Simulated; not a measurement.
# V (Im-3m): further runs

The runs below take V through single point, Wannier functions, with RPBE+U, r2SCAN+D3(BJ)-ATM+U, r2SCAN+D3(BJ)+ATM+U.

All numbers are computed with an electronic-structure code; they aren't measurements. Logs are shortened: lines on timing, memory, paths and dates and some standing lists are left out, and cuts for length are marked.

## (1) Starting point

Symmetry: Im-3m, No. 229, cubic system. Conventional cell: a = 3.029 Å, b = 3.029 Å, c = 3.029 Å, α = 90.00°, β = 90.00°, γ = 90.00°. V (site symmetry m-3m) has 8 V at 2.62 Å as nearest neighbours.

## (2) Single point, RPBE+U, collinear spin, ferromagnetic start

run.py

```python
import json

import ase.io
import numpy as np
from ase.calculators.calculator import CalculationFailed, Calculator
from ase.stress import full_3x3_to_voigt_6_stress
from ase.units import GPa

import dft as az

class DftCalculator(Calculator):
    implemented_properties = ["energy", "free_energy", "forces", "stress", "magmom"]

    def calculate(self, atoms, properties, system_changes):
        super().calculate(atoms, properties, system_changes)
        structure = atoms.copy()
        structure.set_constraint()
        structure.set_momenta(None)
        structure.set_masses(None)
        outcome = (
            az.Crystal.from_ase(structure)
            .calculation()
            .basis(xc_grid=2)
            .kpoints(12, 12, 12)
            .functional("rpbe")
            .pseudopotentials(kind="nc", source="spms")
            .hubbard("V", "d", u_eff=6.0)
            .spin("collinear")
            .scf(tolerance=2e-10)
            .occupations(method="fermi_dirac", width=0.1)
            .forces()
            .stress()
            .run(threads=2)
        )
        if not outcome.report["converged"]:
            raise CalculationFailed("SCF not converged")
        report = outcome.report
        self.results = {
            "free_energy": report["lagrangian_ev"],
            "energy": report["lagrangian_ev"],
            "forces": np.array(report["forces_ev_ang"]),
            "stress": -GPa * full_3x3_to_voigt_6_stress(report["stress_gpa"]),
            "magmom": report["magnetization_mub"],
        }

np.set_printoptions(precision=5, suppress=True, linewidth=110)
atoms = ase.io.read("V.cif")
atoms.info.pop("occupancy", None)
atoms.set_initial_magnetic_moments([2.0])
atoms.calc = DftCalculator()
print(f"free energy {atoms.get_potential_energy():.6f} eV")
print("forces (eV/A)", atoms.get_forces(), sep="\n")
print("stress (GPa, Voigt, tension positive)", atoms.get_stress() / GPa, sep="\n")
print(f"moment {atoms.get_magnetic_moment():.4f} muB")
```

V.cif

```cif
data_V
_cell_length_a 2.62293114
_cell_length_b 2.62293114
_cell_length_c 2.62293114
_cell_angle_alpha 109.47122063
_cell_angle_beta 109.47122063
_cell_angle_gamma 109.47122063
_space_group_name_H-M_alt 'P1'
_space_group_name_Hall 'P 1'
_space_group_IT_number 1
loop_
_space_group_symop_operation_xyz
'x,y,z'
loop_
_atom_site_label
_atom_site_type_symbol
_atom_site_symmetry_multiplicity
_atom_site_Wyckoff_symbol
_atom_site_fract_x
_atom_site_fract_y
_atom_site_fract_z
_atom_site_occupancy
V1 V 1 a 0.0000000000 0.0000000000 0.0000000000 1
```

Potentials or basis: SPMS NC.

The run is started by

```bash
> python run.py
```

Log:

```text
DeckWarning: basis.ecutwfc = 843.5529736256279 eV, auto-derived from the records' recommended cutoffs: set by V (normal level)
DeckWarning: output.stress: scf.convergence.dr2_threshold = 2e-10 eV is looser than the 1e-10 eV advised for a printed stress (1e-10 eV for each atom of the cell: 1). What an SCF threshold leaves in a stress goes as its square root, and in the free energy as the threshold itself, and one threshold admits the most on a small cell: of the crystals measured, under no hybrid functional and no lock of the moments, on runs that ended w [...]
PlacementWarning: RAYON_NUM_THREADS=2 ignored (pool sized by the plan → 2); use plan(threads=…)
free energy -1986.371258 eV
forces (eV/A)
[[-0.  0. -0.]]
stress (GPa, Voigt, tension positive)
[-68.44745 -68.44745 -68.44745   0.       -0.        0.     ]
moment 2.7028 muB
```

engine_input.yaml:

```text
crystal:
  lattice:
    - [2.62293114, 0.0, 0.0]
    - [-0.874310379806179, 2.472923194307675, 0.0]
    - [-0.874310379806179, -1.236461596742681, 2.141614308115589]
  atoms:
    - { symbol: V, position: [0.0, 0.0, 0.0], spin: 2.0 }
basis:
  xc_grid: 2
kpoints:
  mp_grid:
    grid: [12, 12, 12]
hamiltonian:
  xc: rpbe
  pseudopotentials:
    kind: nc
    source: spms
  hubbard:
    - { species: V, l: d, u_eff: 6.0 }
magnetization:
  spin_polarized: true
scf:
  convergence:
    dr2_threshold: 2.0e-10
  occupations:
    method: fermi_dirac
    width: 0.1
output:
  forces: true
  stress: true
```

It took 6.1 s on 2 threads of Arm Neoverse V1, shared host; peak memory 0.43 GiB.

Results:

| Item | Value |
| --- | --- |
| Free energy | -1986.3713 eV |
| Pressure | 68.4 GPa |
| Net moment | 2.70 μB per cell |
| Absolute moment | 2.71 μB per cell |
| Site moments | V +2.34 μB |

Eigenvalues of the final occupation matrices:
| site | spin | trace | eigenvalues |
| --- | --- | --- | --- |
| site 1 | 1 | 3.28 | 0.24 0.24 0.93 0.93 0.93 |
| site 1 | 2 | 0.61 | 0.05 0.05 0.05 0.23 0.23 |

Caveat: the potentials were made for another functional, which shifts forces and pressure; the magnetic or orbital state may not be the lowest; the pressure on the cell as given is tens of GPa; the pressure holds a Pulay correction of +0.5 GPa for the finite cutoff; the U is typed as a test and isn't derived for this compound; the thresholds are loose for stress.

## (3) Single point, r2SCAN+D3(BJ)-ATM+U, collinear spin, ferromagnetic start, 13.89 Å³/atom

input.yaml

```yaml
crystal:
  lattice:
    - [-1.51435, 1.51435, 1.51435]
    - [1.51435, -1.51435, 1.51435]
    - [1.51435, 1.51435, -1.51435]
  atoms:
    - { symbol: V, position: [0.0, 0.0, 0.0], spin: 2.0 }
hamiltonian:
  xc: r2scan
  pseudopotentials: { kind: paw, partial_waves: polarizable }
  dispersion: d3bjatm
  hubbard:
    sites: [{ species: V, l: d, u_eff: 4.5 }]
    projectors: all-electron-atomic
magnetization:
  spin_polarized: true
kpoints:
  mp_grid: { grid: [12, 12, 12] }
scf:
  occupations: { method: fermi_dirac, width: 0.1 }
output:
  forces: true
  stress: true
  eigenvalues: true
```

Potentials or basis: built-in PAW polarizable.

The run is started by

```bash
> dft run input.yaml --threads 2 --pin off --max-ram 5120MiB --backend cpu --events-out ev --progress --plain --runs-dir out
```

Log:

```text
Warning: RAYON_NUM_THREADS=2 ignored (pool sized by the plan → 2); use --threads N
V: projections on atomic orbitals take those of the free atom [Ne] 3s2 3p6 3d3 4s2, of charge +0.00 (hamiltonian.pseudopotentials.projection_atoms); the dataset's partial waves leave at most 5.8e-7 of an orbital's norm unspanned inside its sphere
Engine: dft, aarch64-unknown-linux-gnu
Pseudopotentials: kind: paw
Pseudopotential: V, paw, valence charge 13, recommended cutoff 500 eV (meta_gga), V.paw
Functional definition: r2SCAN
  parameter k0 = 0.174
  parameter k1 = 0.065
  parameter a1 = 4.9479
  exchange = r2scan_x(k0 = k0, k1 = k1, a1 = a1)
  correlation = r2scan_c
Crystal: 1 atoms, lattice volume = 13.891 Å³
Basis set: ecut = 500 eV, 369 PW (Γ), exchange–correlation on 80×80×80 points (64 copies of the dense FFT grid, shifted against one another)
Bands: 12, of which v1, the nominal top of the filled ones, is band 7 counted from 1 (6 counted from 0)
Symmetry: 48 space group operations
Space group: Im-3m (ITA 229), of the structure as read, at distance tolerance 2.4e-5 Å
Magnetic group: BNS 229.140 (UNI 1642), of the structure as read, at distance tolerance 2.4e-5 Å
k-points: 72 of 1728
Non-local potential: V, projectors of the file, l = 0: 3, l = 1: 2, l = 2: 3, l = 3: 1
PAW form: soft (Blöchl's): semilocal exchange-correlation on the pseudo side does not see the compensation charge
PAW frozen core: V, regenerated for the run's functional (the file was generated under x = pbe(κ = 0.804, μ = 0.2195149727645171), c = pbe(β = 0.06672455060314922))
PAW one-centre angular grid: V, 590 points (default); XC on 160 Gauss nodes
Initial density: superposition of atomic densities (chi_scale 0.1, normalization cell)
Starting moments: Σ|m| = 2 μB on 1 of 1 site
Initial wavefunctions: pseudopotential atomic-orbital guess
Functional: x = r2scan, c = r2scan; τ floored in thin density (d = 2e-4 eV/Å³)
Partial waves of V: polarizable
SCF iter   1: F=—  HF=-2911.233201 eV  |F-HF|=—  |Δ(HF+E_count)|=         —  Δρ=7.17e-2 (↑7.17e-2 ↓2.61e-2)  dr2=8.50e-1  dr2_τ=1.96e-2  dr2_m=1.62e-1  M=1.999 μB ∫|m|=1.999 μB  β_m=0.30  ethr=3.10e-3  ⟨swp⟩=4.6  Hψ=8415  notcnv=0
preconditioner: auto → none  [metal: Δε(μ)=0.012 eV  Ē_g=9.220 eV  σ=0.100 eV  W_gap=0.03  n_scr=0 (ndim 8)  ℏωp=22.3 eV  f_vac=0.000  D(μ)=1.97/eV (n_scr^D=18)]
SCF iter   2: F=—  HF=-2911.604636 eV  |F-HF|=—  |Δ(HF+E_count)|=   3.71e-1  Δρ=2.29e-2 (↑2.29e-2 ↓2.29e-2)  dr2=1.26e-2  dr2_τ=3.51e-3  dr2_m=5.83e-2  M=2.384 μB ∫|m|=2.384 μB  β_m=1.00  ethr=3.10e-3  ⟨swp⟩=2.5  Hψ=3882  notcnv=0  defer=68  κ⁻¹=1.0e0(r=1)
[... 51 lines left out ...]
SCF iter   3: F=-2912.773447 eV  HF=-2912.773447 eV  |F-HF|=2.35e-9  |Δ(HF+E_count)|=   3.07e-7  Δρ=3.27e-6 (↑3.27e-6 ↓1.97e-6)  dr2=7.85e-10  dr2_τ=5.39e-11  dr2_m=6.39e-10  M=1.646 μB ∫|m|=1.883 μB  ethr=7.69e-10  ⟨swp⟩=1.0  Hψ=60099  notcnv=0
an SCF along what the orbitals of the run's state read of its open shells (or to have them read: on a GPU, or by another smearing), with 46 of the crystal's symmetry operations given up (868 k-points in place of 72), reached no lower state that the run goes on to. This is no proof of a minimum
SCF converged after 2 iterations
Stability not told: the SCF's own minimisation came to no verdict on its close; the lowest value that the minimisation read is 4.4e-2 (residual 1.0e-3): no lower mode is shown, and none is ruled out
Magnetization: 1.6457 μB (7.3229 up, 5.6771 down)
Absolute magnetization: 1.9538 μB (∫|ρ↑−ρ↓|, with the PAW one-centre terms)
Spin contamination: 0.5346 ħ² per cell (⟨S²⟩ above its minimum at these occupations)
Per-site moments (μB) at R_I (Å): [(1.435396147914131, 1.081959095432296)]
Free energy (F): -2912.773447 eV
Harris-Foulkes:  -2912.773447 eV  (|F-HF|=2.59e-10)
Internal energy: -2912.751612 eV  (E = F + TS)
E sigma→0 (E₀):  -2912.762530 eV
Entropy (-TS):   -0.021835 eV (-21.835 meV/atom)
Fermi energy:    16.894439 eV
--- Per-component energies (eV) ---
  E_band       = -161.854249
  E_kinetic    = 338.276654
  E_local      = -924.275569  (includes V_loc(G=0)·N_el)
  E_nonlocal   = -41.268578
  E_hartree    = 424.886284
  E_xc         = -126.778675
  E_vxc        = -184.531985  (∫ρ·V_xc dr)
  E_hubbard    = 3.322589  (on-site DFT+U / exact-exchange correction)
  E_vhub       = -3.658430  (the Hubbard potential's part of the band-sum identity)
  E_paw        = -1124.357359  (= ΣΔE_a)
  E_vpaw       = -208.609695  (= ΣTr[D̂ρ^β])
  E_aug_tail   = 0.000190  (compensation charges beyond the density's cutoff)
  E_vtau       = 12.440339  (kinetic-family band-sum trace: ∫τ·v_τ [+ j·A + Jᵃ·Aᵃ] dr)
  E_ewald      = -1462.049804
  E_disp       = -0.241563  (pairwise vdW)
  E_core_change = -0.265781  (= ΣΔE_core)
  E_smearing   = -0.021835  (= −TS)
  E_closure    = 0.000000  (closes the sum)
  Σ components = -2912.773447   (vs F -2912.773447, Δ=0.00e0)
--- Forces (eV/Å), atoms counted from 1 ---
  atom   1  V      0.00000000     0.00000000    -0.00000000
  max |Σ_I F_I| component: 1.97e-31 eV/Å
--- Stress (GPa, compression-positive) ---
       38.060699      -0.000000       0.000000
       -0.000000      36.420199       0.000156
        0.000000      -0.000156      36.420199
  P = ⅓ Tr σ = 36.9670 GPa (369.670 kbar)
--- Band table (eV; the first three rows and the last of 484) ---
  k-point 0 ↑: bands = ["-50.2683", "-22.5542", "-22.5186", "-22.5186", "8.6193", "13.7078", "13.7078", "13.8200", "20.4888", "20.5869", "36.5047", "36.5047"]
  k-point 1 ↑: bands = ["-50.2565", "-22.6060", "-22.5402", "-22.5317", "8.8972", "13.6226", "13.6957", "14.0015", "20.3959", "20.5268", "36.0526", "36.4881"]
  k-point 2 ↑: bands = ["-50.2324", "-22.7760", "-22.5981", "-22.5347", "9.5955", "13.2799", "13.7272", "14.6472", "20.0785", "20.5196", "34.5501", "36.0612"]
  k-point 241 ↓: bands = ["-48.2857", "-21.4087", "-21.4087", "-21.3701", "12.3442", "12.4844", "23.3722", "23.4450", "23.4450", "27.6965", "27.6965", "27.7072"]
Occupation matrices written to <dir>
```

occupation_matrices:

```text
# The occupation matrices of the corrected shells as a run of the program 0.0.0 ended. An entry of
# hamiltonian.hubbard.sites starts from them by `starting_ns: <path of this file>`, where that key's refused
# combinations let it.
# Free energy -2912.773447 eV.
# projection_atom_V: [Ne] 3s2 3p6 3d3 4s2
[... 21 lines left out ...]
  site0_d_down:
    matrix:
      - [0.595535001318374, 2.0816681711721685e-17, 0.05178324062087246, 0.006996698569556758, -1.3877787807814457e-17]
      - [1.734723475976807e-17, 0.10305475911955865, 9.540979117872439e-18, 0.0, 0.0]
      - [0.05178324062087245, 9.540979117872439e-18, 0.11230500486926381, 0.029897067911971886, 7.806255641895632e-18]
      - [0.006996698569556779, 0.0, 0.0298970679119719, 0.5874559097132296, -1.3877787807814457e-17]
      - [-6.938893903907228e-18, 0.0, 7.806255641895632e-18, -1.0408340855860843e-17, 0.10305475911955865]
```

Wall time 99 s (2 threads of Arm Neoverse V1, shared host); peak memory 1.3 GiB.

The run converged, but a check on its numbers failed (symmetry, net force, bounds or a known fault of this set-up), so they aren't taken as properties of the crystal.

Caveat: the magnetic or orbital state may not be the lowest; the result breaks the symmetry of the cell; the pressure on the cell as given is tens of GPa; pairwise dispersion overbinds metals, which lowers pressure and volume; the PAW data sets come from PBE, with cores solved anew for the run's functional, which leaves a small shift of forces and pressure; the U is typed as a test and isn't derived for this compound.

(Part 1 of 2 ends here.)
